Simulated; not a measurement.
Input of a run:

input.yaml

```yaml
crystal:
  lattice:
    - [1.5090029946, 0.8712232851, 5.337054717]
    - [-1.5090029946, 0.8712232851, 5.337054717]
    - [0.0, -1.7424465703, 5.337054717]
  atoms:
    - { symbol: Fe, position: [0.5, 0.5, 0.5], spin: 3.0 }
    - { symbol: Na, position: [0.0, 0.0, 0.0] }
    - { symbol: O, position: [0.23486116, 0.23486116, 0.23486116] }
    - { symbol: O, position: [0.76513884, 0.76513884, 0.76513884] }
hamiltonian:
  xc: revpbe
  pseudopotentials: { kind: paw }
  dispersion: d4
magnetization:
  spin_polarized: true
kpoints:
  mp_grid: { grid: [10, 10, 10] }
scf:
  occupations: { method: fermi_dirac, width: 0.05 }
output:
  forces: true
  stress: true
relax:
  f_tol: 0.01
  max_steps: 40
  cell: { stress_tol: 0.05 }
```

Potentials or basis: built-in PAW.

The run is started by

```sh
$ dft run input.yaml --threads 2 --pin off --max-ram 5632MiB --backend cpu --events-out ev --progress --plain --runs-dir out
```

Estimate the net moment.

4.95 μB per cell.

Estimate the site moments.

Fe +3.83; Na +0.01; O +0.38 μB.

Estimate the relaxed cell.

a = 5.708 Å, b = 5.708 Å, c = 5.708 Å, α = 30.95°, β = 30.95°, γ = 30.95°.

The path:
```
step  energy change (eV)  largest force (eV/Å)  volume (Å³)
   1              0.0000                0.2316        42.10
   2             -0.0142                0.0649        42.83
   3             -0.0164                0.0026        43.53
   4             -0.0164                0.0014        43.54
   5             -0.0220                0.0025        43.54
   6             -0.0217                0.0222        43.64
   7             -0.0218                0.0005        43.62
   8             -0.0221                0.0004        43.62
```

Caveat: the plane-wave basis is chosen anew once the cell has moved, so the energies of steps on either side of that aren't comparable; a cell with one magnetic atom can't hold antiferromagnetic order, which such compounds often take; the PAW data sets come from PBE, with cores solved anew for the run's functional, which leaves a small shift of forces and pressure.

Run time: the revPBE+D4 cell relaxation behind this (4 atoms in its input) took 57 s (wall time) on 2 threads of Arm Neoverse V1, with a peak memory of 0.48 GiB. The host was shared, and the program was a development build.
